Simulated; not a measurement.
LiAlSiH₂O₅ — O-17 NMR of the central transition

Cell: a Materials Project structure (computed, not necessarily an observed phase), taken as it stands.

```cif
data_LiAlSiH2O5
_symmetry_space_group_name_H-M 'Pna2_1'
_symmetry_Int_Tables_number 33
_cell_length_a 10.1131
_cell_length_b 8.1826
_cell_length_c 5.0705
_cell_angle_alpha 90.000
_cell_angle_beta 90.000
_cell_angle_gamma 90.000
loop_
_atom_site_label
_atom_site_type_symbol
_atom_site_symmetry_multiplicity
_atom_site_Wyckoff_symbol
_atom_site_fract_x
_atom_site_fract_y
_atom_site_fract_z
Li Li 4 a 0.3498 0.1335 0.7539
Al Al 4 a 0.3255 0.5489 0.7509
Si Si 4 a 0.1333 0.8468 0.7522
H13 H 4 a 0.9447 0.6974 0.0548
H17 H 4 a 0.8978 0.6662 0.3450
O21 O 4 a 0.4731 0.6603 0.7973
O25 O 4 a 0.1985 0.6780 0.8691
O29 O 4 a 0.3041 0.5047 0.4113
O33 O 4 a 0.3273 0.3639 0.9377
O37 O 4 a 0.9562 0.6226 0.2086
```

One atom of each set is listed.

All values are calculated (DFT, PBE, plane waves and PAW, scalar-relativistic, 420 eV cutoff, Γ-centred 2×3×4 k-points, Fermi–Dirac smearing 0.02 eV), not measured.

O-17 has I = 5/2 and Q = -25.58 mb (Pyykkö 2018); at 7.05 T its Larmor frequency is ν₀ = 40.7 MHz. Only the quadrupole interaction is simulated: positions count from each site's isotropic chemical shift, and J coupling is left out, as are shift anisotropy and dipolar coupling, which fast spinning averages.

Q: Give C_Q, η, the quadrupolar product P_Q = |C_Q|(1 + η²/3)^½, the second-order isotropic shift and the breadth of the pattern (fast magic-angle spinning) for each O site.

A: 

```json
{"site": "O21", "first shell": "1 Si at 1.64 Å, 1 Al at 1.76 Å; also 1 H at 1.77 Å", "C_Q (MHz)": "-4.10", "η": "0.38", "P_Q (MHz)": "4.20", "δ_QIS (ppm)": "-63.8", "breadth (kHz)": "6.00"}
{"site": "O25", "first shell": "1 Si at 1.64 Å, 1 Al at 1.77 Å, 1 Li at 2.04 Å; also 1 Li at 3.18 Å", "C_Q (MHz)": "-4.15", "η": "0.68", "P_Q (MHz)": "4.46", "δ_QIS (ppm)": "-71.9", "breadth (kHz)": "6.74"}
{"site": "O29", "first shell": "1 Si at 1.65 Å, 1 Al at 1.77 Å, 1 Li at 2.04 Å", "C_Q (MHz)": "-3.75", "η": "0.78", "P_Q (MHz)": "4.11", "δ_QIS (ppm)": "-61.3", "breadth (kHz)": "5.68"}
{"site": "O33", "first shell": "1 Si at 1.65 Å, 1 Al at 1.79 Å, angle 126°; also 2 Li at 2.12–3.26 Å", "C_Q (MHz)": "-3.66", "η": "0.61", "P_Q (MHz)": "3.88", "δ_QIS (ppm)": "-54.5", "breadth (kHz)": "5.13"}
{"site": "O37", "first shell": "2 H at 0.98–1.00 Å, 1 Li at 1.98 Å; also 1 Al at 3.18 Å", "C_Q (MHz)": "8.81", "η": "0.82", "P_Q (MHz)": "9.74", "δ_QIS (ppm)": "-344", "breadth (kHz)": "31.7"}
```

δ_QIS = −(ν_Q²/30ν₀²)[I(I+1) − 3/4](1 + η²/3) × 10⁶ ppm with ν_Q = 3|C_Q|/[2I(2I−1)]; it falls as 1/B₀² in ppm, and the breadth as 1/B₀ in kHz.

The broadest static pattern spans 104 kHz. The table holds for spinning faster than that; slower spinning leaves sidebands.

At O21 and O33 V_zz runs parallel to the line that joins its two neighbours (within 11°) in each case.

The largest force is 0.3 eV/Å, so the atoms aren't at the calculated equilibrium and relaxing them would move these values.

Hardware: 1 thread of Arm Neoverse V2 (aarch64; 8 cores open to the job, memory cap 2.5 GiB, no GPU), a shared host with a load of 0.3 a core. Wall time 1.7 min, CPU time 1.7 min, peak memory 0.89 GiB.
